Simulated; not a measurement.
CuWO4:

```xyz
12
Lattice="4.6964 0.0000 0.0000 0.2075 4.8692 0.0000 0.7315 0.1348 5.7810" Properties=species:S:1:pos:R:3 pbc="T T T"
W     5.2777    1.4113    4.7722
W     0.3577    3.5926    1.0088
Cu    2.6622    1.1956    1.9534
Cu    2.9732    3.8083    3.8276
O     1.0932    0.2623    0.5573
O     4.5422    4.7417    5.2237
O     1.7404    0.5483    3.5501
O     3.8950    4.4557    2.2309
O     3.8228    2.1220    0.7116
O     1.8127    2.8819    5.0694
O     4.0892    2.1178    3.7253
O     1.5463    2.8862    2.0557
```

| Quantity | Value |
| --- | --- |
| Program | unnamed code |
| Task | relaxation of cell and atoms |
| Functional | PBEsol |
| Potentials or basis | built-in PAW |
| Cutoff | 420 eV (not typed: the program's choice for these potentials) |
| k mesh | 6 × 6 × 5 |
| Occupations | fermi-dirac, width 0.05 eV |
| Spin | no spin polarisation |

At the start: volume 11.02 Å³/atom.

**Question.** How do energy, volume and symmetry change on relaxing?

**Answer.** It ends after 13 steps and the volume is 11.06 Å³/atom (+0.4 %); space group P-1 (No. 2, to 0.05 Å).

The path:
| step | energy change (eV) | largest force (eV/Å) | volume (Å³) |
| --- | --- | --- | --- |
| 1 | 0.0000 | 3.0204 | 132.20 |
| 2 | -0.2532 | 0.8750 | 131.37 |
| 3 | -0.3478 | 0.5042 | 131.00 |
| 4 | -0.3735 | 0.1545 | 131.40 |
| 5 | -0.3695 | 0.1512 | 132.97 |
| 6 | -0.3763 | 0.0408 | 132.38 |
| 7 | -0.3763 | 0.0325 | 132.42 |
| 8 | -0.3762 | 0.0182 | 132.45 |
| 9 | -0.3762 | 0.0027 | 132.47 |
| 10 | -0.3794 | 0.0025 | 132.47 |
| 11 | -0.3784 | 0.0135 | 132.71 |
| 12 | -0.3782 | 0.0038 | 132.76 |
| 13 | -0.3797 | 0.0038 | 132.76 |

Final structure:
```
W Cu O
1.0
     4.68214    0.03877    0.03735
     0.24705    4.86558    0.04679
     0.77641    0.19427    5.83775
W Cu O
2 2 8
Cartesian
  5.3108 1.4326 4.8898
  0.3948 3.6660 1.0321
  2.6932 1.3191 2.0294
  3.0124 3.7795 3.8925
  1.1017 0.2826 0.5157
  4.6039 4.8160 5.4062
  1.7751 0.5864 3.6283
  3.9305 4.5122 2.2936
  3.8766 2.1410 0.7522
  1.8290 2.9577 5.1697
  4.1271 2.2500 3.8359
  1.5785 2.8486 2.0860
```

Caveat: the plane-wave basis is chosen anew once the cell has moved, so the energies of steps on either side of that aren't comparable; the pressure holds a Pulay correction of +0.8 GPa for the finite cutoff; the run has no spin polarisation; the PAW data sets come from PBE, with cores solved anew for the run's functional, which leaves a small shift of forces and pressure.

Cost: the PBEsol cell relaxation behind this (12 atoms in its input) took 3 min (wall time) on 4 threads of AMD EPYC 7R43 (Zen 3), with a peak memory of 1 GiB. Command: `dft run input.yaml --threads 4 --pin off --max-ram 11264MiB --backend cpu --events-out ev --progress --plain --runs-dir out`. The host was shared, and the program was a development build.
